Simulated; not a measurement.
MnH2O2 (Pyrochroite):

```
Mn O H
1.0
     3.25000    0.00000    0.00000
    -1.62500    2.81458    0.00000
     0.00000    0.00000    4.48000
Mn O H
1 2 2
Direct
  0.00000 0.00000 0.00000
  0.66667 0.33333 0.77400
  0.33333 0.66667 0.22600
  0.66667 0.33333 0.55400
  0.33333 0.66667 0.44600
```

Base run:

```yaml
Program: an electronic-structure code
Functional: r2SCAN
Potentials_or_basis: all-electron LAPW, scalar-relativistic
Cutoff: 722 eV (chosen from the basis error)
Basis_error_allowed: 0.002 eV/atom
k_mesh: 9 × 9 × 6
Occupations: fermi-dirac, width 0.05 eV
Spin: collinear spin, ferromagnetic start
Starting_moments: "[4.0, 0.0, 0.0, 0.0, 0.0] μB"
```

Its results: pressure 7.0 GPa; net moment 5.00 μB per cell; site moments Mn +3.77; O +0.09; H +0.00 μB; largest force 1.754 eV/Å.

Q: The run is repeated on the same cell with these changes: functional from r2SCAN to PBEsol. What comes out?

A: Pressure 6.2 GPa; net moment 5.00 μB per cell; site moments Mn +3.68; O +0.09; H +0.00 μB; largest force 0.903 eV/Å.

Caveats: a cell with one magnetic atom can't hold antiferromagnetic order, which such compounds often take; forces of over 1 eV/Å show positions far from the minimum, so gaps and moduli don't describe the material at rest (some runs).

Wall times with 5 atoms in the input: PBEsol band structure, 20 s; r2SCAN band structure, 27 s. They ran on 4 threads of Intel Xeon 6975P-C (Granite Rapids). Launch command: `dft run input.yaml --threads 4 --pin off --max-ram 14336MiB --backend cpu --events-out ev --progress --plain --runs-dir out`. This isn't a like-for-like benchmark. The hosts were shared with other jobs. The program was a development build.
